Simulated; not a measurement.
**Li3Pb: energy and pressure over a range of volumes**

Aim: scale the cell of Li3Pb up and down at fixed shape and fractional positions, and get the equilibrium volume and bulk modulus with LAPW, PAW and all-electron datasets made for the crystal.

Computed with an electronic-structure code (DFT PBEsol, scalar-relativistic, unless a step's input says otherwise).

### Step 1. Starting point

The structure is cubic, space group Fm-3m (No. 225). Conventional cell: a = 6.687 Å, b = 6.687 Å, c = 6.687 Å, α = 90.00°, β = 90.00°, γ = 90.00°. Around Li (site symmetry m-3m) lie 8 Li at 2.90 Å. Around Li (site symmetry -43m) lie 4 Li at 2.90 Å and 4 Pb at 2.90 Å. Pb (site symmetry m-3m) is surrounded by 8 Li at 2.90 Å.

Structure file:

```
Li Pb
1.0
     0.00000    3.34350    3.34350
     3.34350    0.00000    3.34350
     3.34350    3.34350    0.00000
Li Pb
3 1
Direct
  0.50000 0.50000 0.50000
  0.25000 0.25000 0.25000
  0.75000 0.75000 0.75000
  0.00000 0.00000 0.00000
```

Structure: COD 1523128, as refined from experiment and not relaxed.

Atoms are numbered in the order of the input: Li1, Li2, Li3, Pb4.

### Step 2. Volume × 0.94, LAPW

Input file input.yaml:

```yaml
crystal:
  lattice:
    - [0.0, 3.2752461545, 3.2752461545]
    - [3.2752461545, 0.0, 3.2752461545]
    - [3.2752461545, 3.2752461545, 0.0]
  atoms:
    - { symbol: Li, position: [0.5, 0.5, 0.5] }
    - { symbol: Li, position: [0.25, 0.25, 0.25] }
    - { symbol: Li, position: [0.75, 0.75, 0.75] }
    - { symbol: Pb, position: [0.0, 0.0, 0.0] }
kpoints:
  mp_grid: { grid: [11, 11, 11] }
  band_path:
    path:
      - [0.0, 0.0, 0.0]
      - [0.5, 0.0, 0.5]
      - [0.625, 0.25, 0.625]
      - [0.375, 0.375, 0.75]
      - [0.0, 0.0, 0.0]
      - [0.5, 0.5, 0.5]
      - [0.5, 0.25, 0.75]
      - [0.5, 0.0, 0.5]
    npoints: 5
scf:
  occupations: { method: fermi_dirac, width: 0.05 }
hamiltonian:
  xc: pbesol
  pseudopotentials: { kind: all_electron, lapw: { basis_error: 0.001 } }
output:
  forces: true
  stress: true
  eigenvalues: true
```

Run with:

```bash
> dft run input.yaml --threads 1 --pin off --max-ram 4096MiB --backend cpu --events-out ev --progress --plain --runs-dir out
```

Standard output (excerpt; [...] marks lines left out):

```text
LAPW: plane waves up to 6.520 Å⁻¹, error target 1.0e-3 eV per atom; small_component_spin mean_spin; Li in spheres of 1.119 Å, 3 of its electrons in bands, Dirac shells []; Pb in spheres of 1.717 Å, 36 of its electrons in bands, Dirac shells []
[...]
Pseudopotentials: kind: all_electron
Pseudopotential: Li, LAPW, valence charge 3, Koelling and Harmon's equation, gaussian nucleus
Pseudopotential: Pb, LAPW, valence charge 36, Koelling and Harmon's equation, gaussian nucleus
Functional definition: PBEsol
[...]
Crystal: 4 atoms, lattice volume = 70.269 Å³
Basis set: ecut = 161.98717711570123 eV, 331 PW (Γ), exchange–correlation at level 2
Bands: 27, of which v1, the nominal top of the filled ones, is band 23 counted from 1 (22 counted from 0)
Symmetry: 48 space group operations
Space group: Fm-3m (ITA 225), of the structure as read, at distance tolerance 4.1e-5 Å
k-points: 56 of 1331
[...]
SCF iter   1: F=—  HF=-568525.657497 eV  |F-HF|=—  |Δ(HF+E_count)|=         —  Δρ=4.94e-3  dr2=1.96e-2  ethr=4.36e-5  ⟨swp⟩=3.0  Hψ=10368  notcnv=0
[...]
the basis was enlarged: its passes take 116.8 KiB over the memory plan, 1 of 1 planned eigensolver slots
[...]
SCF iter   9: F=-568525.540860 eV  HF=-568525.540860 eV  |F-HF|=1.16e-10  |Δ(HF+E_count)|=   2.21e-9  Δρ=2.62e-6  dr2=6.40e-9  ethr=3.42e-10  ⟨swp⟩=2.2  Hψ=4408  notcnv=0
[...]
NSCF: frozen V_eff on 36 k-points
SCF converged after 9 iterations
Free energy (F): -568525.540860 eV
[...]
E sigma→0 (E₀):  -568525.535918 eV
Entropy (-TS):   -0.009884 eV (-2.471 meV/atom)
Fermi energy:    7.744516 eV
[...]
--- Forces (eV/Å), atoms counted from 1 ---
  atom   1  Li     0.00000000    -0.00000000     0.00000000
  atom   2  Li     0.00000000    -0.00000000    -0.00000000
  atom   3  Li     0.00000000    -0.00000000     0.00000000
  atom   4  Pb    -0.00000000     0.00000000    -0.00000000
[...]
--- Stress (GPa, compression-positive) ---
        0.911037       0.000000       0.000000
        0.000000       0.911037       0.000000
        0.000000       0.000000       0.911037
  P = ⅓ Tr σ = 0.9110 GPa (9.110 kbar)
--- Band table (eV; the first three rows and the last of 56) ---
[...]
```

It took 8.8 s on 1 thread of Intel Xeon 6975P-C (Granite Rapids), shared host; peak memory 0.41 GiB.

Read from it: pressure 0.91 GPa; no gap.

### Step 3. Volume × 0.94, PAW

Input file input.yaml:

```yaml
crystal:
  lattice:
    - [0.0, 3.2752461545, 3.2752461545]
    - [3.2752461545, 0.0, 3.2752461545]
    - [3.2752461545, 3.2752461545, 0.0]
  atoms:
    - { symbol: Li, position: [0.5, 0.5, 0.5] }
    - { symbol: Li, position: [0.25, 0.25, 0.25] }
    - { symbol: Li, position: [0.75, 0.75, 0.75] }
    - { symbol: Pb, position: [0.0, 0.0, 0.0] }
kpoints:
  mp_grid: { grid: [11, 11, 11] }
scf:
  occupations: { method: fermi_dirac, width: 0.05 }
hamiltonian:
  xc: pbesol
  pseudopotentials: { kind: paw }
output:
  forces: true
  stress: true
  eigenvalues: true
  efg: { contact_densities: true }
```

Run with:

```bash
> dft run input.yaml --threads 1 --pin off --max-ram 4096MiB --backend cpu --events-out ev --progress --plain --runs-dir out
```

Standard output (excerpt; [...] marks lines left out):

```text
Pb: output.efg is read without spin–orbit coupling, which moves field gradients at and beside such atoms by some per cent and up to a factor of two; PAW files take it under magnetization.noncollinear and magnetization.spin_orbit
[...]
Pseudopotentials: kind: paw
Pseudopotential: Li, paw, valence charge 3, recommended cutoff 420 eV (normal)
Pseudopotential: Pb, paw, valence charge 14, recommended cutoff 420 eV (normal)
Functional definition: PBEsol
[...]
Crystal: 4 atoms, lattice volume = 70.269 Å³
Basis set: ecut = 420 eV, 1363 PW (Γ), exchange–correlation on 64×64×64 points (8 copies of the dense FFT grid, shifted against one another)
Bands: 16, of which v1, the nominal top of the filled ones, is band 12 counted from 1 (11 counted from 0)
Symmetry: 48 space group operations
Space group: Fm-3m (ITA 225), of the structure as read, at distance tolerance 4.1e-5 Å
k-points: 56 of 1331
[...]
  P = ⅓ Tr σ = 0.9118 GPa (9.118 kbar)
--- PAW observables at the nuclei: V_zz in 10²¹ V/m², potentials from the cell's mean, atoms counted from 1 ---
  atom   1  Li V_zz =    +0.000000   η = 0.0000   by run symmetry: forbidden
            electrostatic potential = -167.784031 V   contact ρ = 93.024971 e/Å³
  atom   2  Li V_zz =    -0.000000   η = 0.0000   by run symmetry: forbidden
            electrostatic potential = -168.372193 V   contact ρ = 93.135934 e/Å³
  atom   3  Li V_zz =    -0.000000   η = 0.0000   by run symmetry: forbidden
            electrostatic potential = -168.372193 V   contact ρ = 93.135934 e/Å³
  atom   4  Pb V_zz =    +0.000000   η = 0.0000   by run symmetry: forbidden
            electrostatic potential = -17474.837860 V   contact ρ = 16511350.568290 e/Å³
--- Band table (eV; the first three rows and the last of 56) ---
  k-point 0: bands = ["-39.9321", "-39.4579", "-39.4489", "-10.4280", "-10.4280", "-10.4280", "-10.3826", "-10.3826", "-3.1996", "7.1754", "7.1754", "7.1754", "8.5817", "9.4140", "9.4140", "9.4140"]
[...]
```

Wall time 3.1 s (1 thread of Intel Xeon 6975P-C (Granite Rapids), shared host); peak memory 0.47 GiB.

This run gives: pressure 0.91 GPa; no gap.

### Step 4. Volume × 0.94, crystal datasets

input.yaml, as its differences from that of step 3:

```diff
@@ -16,3 +16,3 @@
   xc: pbesol
-  pseudopotentials: { kind: paw }
+  pseudopotentials: { kind: all_electron, datasets: crystal }
 output:
```

Run with:

```bash
> dft run input.yaml --threads 1 --pin off --max-ram 4096MiB --backend cpu --events-out ev --progress --plain --runs-dir out
```

Standard output (excerpt; [...] marks lines left out):

```text
[...]
Pb: output.efg is read without spin–orbit coupling, which moves field gradients at and beside such atoms by some per cent and up to a factor of two; PAW files take it under magnetization.noncollinear and magnetization.spin_orbit
[...]
Pseudopotentials: kind: all_electron
Pseudopotential: Li, paw, valence charge 3, recommended cutoff 260 eV (normal), Koelling and Harmon's equation, gaussian nucleus
Pseudopotential: Pb, paw, valence charge 14, recommended cutoff 260 eV (normal), Koelling and Harmon's equation, gaussian nucleus
Functional definition: PBEsol
[...]
Crystal: 4 atoms, lattice volume = 70.269 Å³
Basis set: ecut = 260 eV, 645 PW (Γ), exchange–correlation on 50×50×50 points (8 copies of the dense FFT grid, shifted against one another)
Bands: 13, of which v1, the nominal top of the filled ones, is band 9 counted from 1 (8 counted from 0)
Symmetry: 48 space group operations
[...]
  P = ⅓ Tr σ = 0.9080 GPa (9.080 kbar)
  It holds what live shells' own plane waves past their cutoff add
--- PAW observables at the nuclei: V_zz in 10²¹ V/m², potentials from the cell's mean, atoms counted from 1 ---
  atom   1  Li V_zz =    +0.000000   η = 0.0000   by run symmetry: forbidden
            electrostatic potential = -167.566036 V   contact ρ = 93.030847 e/Å³
  atom   2  Li V_zz =    -0.000000   η = 0.0000   by run symmetry: forbidden
            electrostatic potential = -168.149406 V   contact ρ = 93.142162 e/Å³
  atom   3  Li V_zz =    -0.000000   η = 0.0000   by run symmetry: forbidden
            electrostatic potential = -168.149406 V   contact ρ = 93.142162 e/Å³
  atom   4  Pb V_zz =    -0.000000   η = 0.0000   by run symmetry: forbidden
            electrostatic potential = -17471.786343 V   contact ρ = 16499877.249949 e/Å³
--- Band table (eV; the first three rows and the last of 56) ---
  k-point 0: bands = ["-8.4897", "-8.4897", "-8.4897", "-8.4444", "-8.4444", "-1.2628", "9.1116", "9.1116", "9.1116", "10.5197", "11.3509"]
[...]
```

It took 4.6 s on 1 thread of Intel Xeon 6975P-C (Granite Rapids), shared host; peak memory 0.54 GiB.

In short: pressure 0.91 GPa; no gap.

### Step 5. Volume × 0.98, LAPW

Input file input.yaml:

```yaml
crystal:
  lattice:
    - [0.0, 3.3210597266, 3.3210597266]
    - [3.3210597266, 0.0, 3.3210597266]
    - [3.3210597266, 3.3210597266, 0.0]
  atoms:
    - { symbol: Li, position: [0.5, 0.5, 0.5] }
    - { symbol: Li, position: [0.25, 0.25, 0.25] }
    - { symbol: Li, position: [0.75, 0.75, 0.75] }
    - { symbol: Pb, position: [0.0, 0.0, 0.0] }
kpoints:
  mp_grid: { grid: [11, 11, 11] }
  band_path:
    path:
      - [0.0, 0.0, 0.0]
      - [0.5, 0.0, 0.5]
      - [0.625, 0.25, 0.625]
      - [0.375, 0.375, 0.75]
      - [0.0, 0.0, 0.0]
      - [0.5, 0.5, 0.5]
      - [0.5, 0.25, 0.75]
      - [0.5, 0.0, 0.5]
    npoints: 5
scf:
  occupations: { method: fermi_dirac, width: 0.05 }
hamiltonian:
  xc: pbesol
  pseudopotentials: { kind: all_electron, lapw: { basis_error: 0.001 } }
output:
  forces: true
  stress: true
  eigenvalues: true
```

Run with:

```bash
> dft run input.yaml --threads 1 --pin off --max-ram 4096MiB --backend cpu --events-out ev --progress --plain --runs-dir out
```

Standard output (excerpt; [...] marks lines left out):

```text
LAPW: plane waves up to 6.404 Å⁻¹, error target 1.0e-3 eV per atom; small_component_spin mean_spin; Li in spheres of 1.135 Å, 3 of its electrons in bands, Dirac shells []; Pb in spheres of 1.742 Å, 36 of its electrons in bands, Dirac shells []
[...]
Pseudopotentials: kind: all_electron
Pseudopotential: Li, LAPW, valence charge 3, Koelling and Harmon's equation, gaussian nucleus
Pseudopotential: Pb, LAPW, valence charge 36, Koelling and Harmon's equation, gaussian nucleus
Functional definition: PBEsol
[...]
Crystal: 4 atoms, lattice volume = 73.259 Å³
Basis set: ecut = 156.2480162218329 eV, 331 PW (Γ), exchange–correlation at level 2
Bands: 27, of which v1, the nominal top of the filled ones, is band 23 counted from 1 (22 counted from 0)
Symmetry: 48 space group operations
Space group: Fm-3m (ITA 225), of the structure as read, at distance tolerance 4.2e-5 Å
k-points: 56 of 1331
[...]
the basis was enlarged: its passes take 116.8 KiB over the memory plan, 1 of 1 planned eigensolver slots
[...]
SCF iter   9: F=-568525.546324 eV  HF=-568525.546324 eV  |F-HF|=5.82e-10  |Δ(HF+E_count)|=   1.86e-9  Δρ=2.78e-6  dr2=7.69e-9  ethr=3.62e-10  ⟨swp⟩=2.2  Hψ=4411  notcnv=0
[...]
NSCF: frozen V_eff on 36 k-points
SCF converged after 9 iterations
Free energy (F): -568525.546324 eV
[...]
E sigma→0 (E₀):  -568525.541287 eV
Entropy (-TS):   -0.010075 eV (-2.519 meV/atom)
Fermi energy:    7.319477 eV
[...]
--- Forces (eV/Å), atoms counted from 1 ---
  atom   1  Li     0.00000000    -0.00000000    -0.00000000
  atom   2  Li    -0.00000000    -0.00000000     0.00000000
  atom   3  Li    -0.00000000     0.00000000     0.00000000
  atom   4  Pb    -0.00000000     0.00000000    -0.00000000
[...]
--- Stress (GPa, compression-positive) ---
       -0.277766       0.000000       0.000000
        0.000000      -0.277766      -0.000000
        0.000000      -0.000000      -0.277766
  P = ⅓ Tr σ = -0.2778 GPa (-2.778 kbar)
--- Band table (eV; the first three rows and the last of 56) ---
[...]
```

Run time: 9.2 s. Hardware: 1 thread of Intel Xeon 6975P-C (Granite Rapids), shared host; peak memory 0.41 GiB.

This run gives: pressure -0.28 GPa; no gap.

### Step 6. Volume × 0.98, PAW

Input file input.yaml:

```yaml
crystal:
  lattice:
    - [0.0, 3.3210597266, 3.3210597266]
    - [3.3210597266, 0.0, 3.3210597266]
    - [3.3210597266, 3.3210597266, 0.0]
  atoms:
    - { symbol: Li, position: [0.5, 0.5, 0.5] }
    - { symbol: Li, position: [0.25, 0.25, 0.25] }
    - { symbol: Li, position: [0.75, 0.75, 0.75] }
    - { symbol: Pb, position: [0.0, 0.0, 0.0] }
kpoints:
  mp_grid: { grid: [11, 11, 11] }
scf:
  occupations: { method: fermi_dirac, width: 0.05 }
hamiltonian:
  xc: pbesol
  pseudopotentials: { kind: paw }
output:
  forces: true
  stress: true
  eigenvalues: true
  efg: { contact_densities: true }
  write_density: true
  write_potential: true
  elf: true
  volumetric_format: npy
```

Run with:

```bash
> dft run input.yaml --threads 1 --pin off --max-ram 4096MiB --backend cpu --events-out ev --progress --plain --runs-dir out
```

Standard output (excerpt; [...] marks lines left out):

```text
Pb: output.efg is read without spin–orbit coupling, which moves field gradients at and beside such atoms by some per cent and up to a factor of two; PAW files take it under magnetization.noncollinear and magnetization.spin_orbit
[...]
Pseudopotentials: kind: paw
Pseudopotential: Li, paw, valence charge 3, recommended cutoff 420 eV (normal)
Pseudopotential: Pb, paw, valence charge 14, recommended cutoff 420 eV (normal)
Functional definition: PBEsol
[...]
Crystal: 4 atoms, lattice volume = 73.259 Å³
Basis set: ecut = 420 eV, 1459 PW (Γ), exchange–correlation on 64×64×64 points (8 copies of the dense FFT grid, shifted against one another)
Bands: 16, of which v1, the nominal top of the filled ones, is band 12 counted from 1 (11 counted from 0)
Symmetry: 48 space group operations
Space group: Fm-3m (ITA 225), of the structure as read, at distance tolerance 4.2e-5 Å
k-points: 56 of 1331
[...]
  P = ⅓ Tr σ = -0.2768 GPa (-2.768 kbar)
--- PAW observables at the nuclei: V_zz in 10²¹ V/m², potentials from the cell's mean, atoms counted from 1 ---
  atom   1  Li V_zz =    -0.000000   η = 0.0000   by run symmetry: forbidden
            electrostatic potential = -167.267725 V   contact ρ = 93.011698 e/Å³
  atom   2  Li V_zz =    +0.000000   η = 0.0000   by run symmetry: forbidden
            electrostatic potential = -167.858933 V   contact ρ = 93.116432 e/Å³
  atom   3  Li V_zz =    +0.000000   η = 0.0000   by run symmetry: forbidden
            electrostatic potential = -167.858933 V   contact ρ = 93.116432 e/Å³
  atom   4  Pb V_zz =    -0.000000   η = 0.0000   by run symmetry: forbidden
            electrostatic potential = -17474.411913 V   contact ρ = 16511362.593106 e/Å³
--- Band table (eV; the first three rows and the last of 56) ---
  k-point 0: bands = ["-40.3524", "-39.8676", "-39.8600", "-10.7564", "-10.7564", "-10.7564", "-10.7156", "-10.7156", "-3.4300", "6.7721", "6.7721", "6.7721", "7.9343", "8.9998", "8.9998", "8.9998"]
[...]
```

Run time: 3.8 s. Hardware: 1 thread of Intel Xeon 6975P-C (Granite Rapids), shared host; peak memory 0.49 GiB.

Read from it: pressure -0.28 GPa; no gap.

### Step 7. Volume × 0.98, crystal datasets

input.yaml, as its differences from that of step 6:

```diff
@@ -16,3 +16,3 @@
   xc: pbesol
-  pseudopotentials: { kind: paw }
+  pseudopotentials: { kind: all_electron, datasets: crystal }
 output:
@@ -22,5 +22 @@
   efg: { contact_densities: true }
-  write_density: true
-  write_potential: true
-  elf: true
-  volumetric_format: npy
```

Run with:

```bash
> dft run input.yaml --threads 1 --pin off --max-ram 4096MiB --backend cpu --events-out ev --progress --plain --runs-dir out
```

Standard output (excerpt; [...] marks lines left out):

```text
[...]
Pb: output.efg is read without spin–orbit coupling, which moves field gradients at and beside such atoms by some per cent and up to a factor of two; PAW files take it under magnetization.noncollinear and magnetization.spin_orbit
[...]
Pseudopotentials: kind: all_electron
Pseudopotential: Li, paw, valence charge 1, recommended cutoff 260 eV (normal), Koelling and Harmon's equation, gaussian nucleus
Pseudopotential: Pb, paw, valence charge 14, recommended cutoff 260 eV (normal), Koelling and Harmon's equation, gaussian nucleus
Functional definition: PBEsol
[...]
Crystal: 4 atoms, lattice volume = 73.259 Å³
Basis set: ecut = 260 eV, 725 PW (Γ), exchange–correlation on 50×50×50 points (8 copies of the dense FFT grid, shifted against one another)
Bands: 13, of which v1, the nominal top of the filled ones, is band 9 counted from 1 (8 counted from 0)
Symmetry: 48 space group operations
[...]
        0.000000      -0.281029      -0.000000
       -0.000000      -0.000000      -0.281029
  P = ⅓ Tr σ = -0.2810 GPa (-2.810 kbar)
--- PAW observables at the nuclei: V_zz in 10²¹ V/m², potentials from the cell's mean, atoms counted from 1 ---
  atom   1  Li V_zz =    +0.000000   η = 0.0000   by run symmetry: forbidden
            electrostatic potential = -167.050326 V   contact ρ = 93.017368 e/Å³
  atom   2  Li V_zz =    +0.000000   η = 0.0000   by run symmetry: forbidden
            electrostatic potential = -167.637444 V   contact ρ = 93.123008 e/Å³
  atom   3  Li V_zz =    +0.000000   η = 0.0000   by run symmetry: forbidden
            electrostatic potential = -167.637444 V   contact ρ = 93.123008 e/Å³
  atom   4  Pb V_zz =    +0.000000   η = 0.0000   by run symmetry: forbidden
            electrostatic potential = -17471.360874 V   contact ρ = 16499889.693662 e/Å³
--- Band table (eV; the first three rows and the last of 56) ---
  k-point 0: bands = ["-8.8975", "-8.8975", "-8.8975", "-8.8568", "-8.8568", "-1.5729", "8.6289", "8.6289", "8.6289", "9.7927", "10.8573"]
[...]
```

Run time: 4.5 s. Hardware: 1 thread of Intel Xeon 6975P-C (Granite Rapids), shared host; peak memory 0.47 GiB.

Result: pressure -0.28 GPa; no gap.

### Step 8. Volume × 1.01, LAPW

Input file input.yaml:

```yaml
crystal:
  lattice:
    - [0.0, 3.354608055, 3.354608055]
    - [3.354608055, 0.0, 3.354608055]
    - [3.354608055, 3.354608055, 0.0]
  atoms:
    - { symbol: Li, position: [0.5, 0.5, 0.5] }
    - { symbol: Li, position: [0.25, 0.25, 0.25] }
    - { symbol: Li, position: [0.75, 0.75, 0.75] }
    - { symbol: Pb, position: [0.0, 0.0, 0.0] }
kpoints:
  mp_grid: { grid: [11, 11, 11] }
  band_path:
    path:
      - [0.0, 0.0, 0.0]
      - [0.5, 0.0, 0.5]
      - [0.625, 0.25, 0.625]
      - [0.375, 0.375, 0.75]
      - [0.0, 0.0, 0.0]
      - [0.5, 0.5, 0.5]
      - [0.5, 0.25, 0.75]
      - [0.5, 0.0, 0.5]
    npoints: 5
scf:
  occupations: { method: fermi_dirac, width: 0.05 }
hamiltonian:
  xc: pbesol
  pseudopotentials: { kind: all_electron, lapw: { basis_error: 0.001 } }
output:
  forces: true
  stress: true
  eigenvalues: true
```

Run with:

```bash
> dft run input.yaml --threads 1 --pin off --max-ram 4096MiB --backend cpu --events-out ev --progress --plain --runs-dir out
```

Standard output (excerpt; [...] marks lines left out):

```text
LAPW: plane waves up to 6.320 Å⁻¹, error target 1.0e-3 eV per atom; small_component_spin mean_spin; Li in spheres of 1.146 Å, 3 of its electrons in bands, Dirac shells []; Pb in spheres of 1.759 Å, 36 of its electrons in bands, Dirac shells []
[...]
Pseudopotentials: kind: all_electron
Pseudopotential: Li, LAPW, valence charge 3, Koelling and Harmon's equation, gaussian nucleus
Pseudopotential: Pb, LAPW, valence charge 36, Koelling and Harmon's equation, gaussian nucleus
Functional definition: PBEsol
[...]
Crystal: 4 atoms, lattice volume = 75.501 Å³
Basis set: ecut = 152.19990689257858 eV, 331 PW (Γ), exchange–correlation at level 2
Bands: 27, of which v1, the nominal top of the filled ones, is band 23 counted from 1 (22 counted from 0)
Symmetry: 48 space group operations
Space group: Fm-3m (ITA 225), of the structure as read, at distance tolerance 4.2e-5 Å
k-points: 56 of 1331
[...]
SCF iter   9: F=-568525.537032 eV  HF=-568525.537032 eV  |F-HF|=1.16e-10  |Δ(HF+E_count)|=   2.44e-9  Δρ=2.91e-6  dr2=8.86e-9  ethr=3.60e-10  ⟨swp⟩=2.2  Hψ=4415  notcnv=0
[...]
NSCF: frozen V_eff on 36 k-points
SCF converged after 9 iterations
Free energy (F): -568525.537032 eV
[...]
E sigma→0 (E₀):  -568525.531898 eV
Entropy (-TS):   -0.010269 eV (-2.567 meV/atom)
Fermi energy:    7.023041 eV
[...]
--- Forces (eV/Å), atoms counted from 1 ---
  atom   1  Li     0.00000000    -0.00000000     0.00000000
  atom   2  Li    -0.00000000     0.00000000     0.00000000
  atom   3  Li     0.00000000     0.00000000    -0.00000000
  atom   4  Pb    -0.00000000     0.00000000    -0.00000000
[...]
--- Stress (GPa, compression-positive) ---
       -1.023247       0.000000       0.000000
        0.000000      -1.023247       0.000000
        0.000000       0.000000      -1.023247
  P = ⅓ Tr σ = -1.0232 GPa (-10.232 kbar)
--- Band table (eV; the first three rows and the last of 56) ---
[...]
```

Run time: 8.7 s. Hardware: 1 thread of Intel Xeon 6975P-C (Granite Rapids), shared host; peak memory 0.41 GiB.

In short: pressure -1.02 GPa; no gap.

(Part 1 of 2 ends here.)
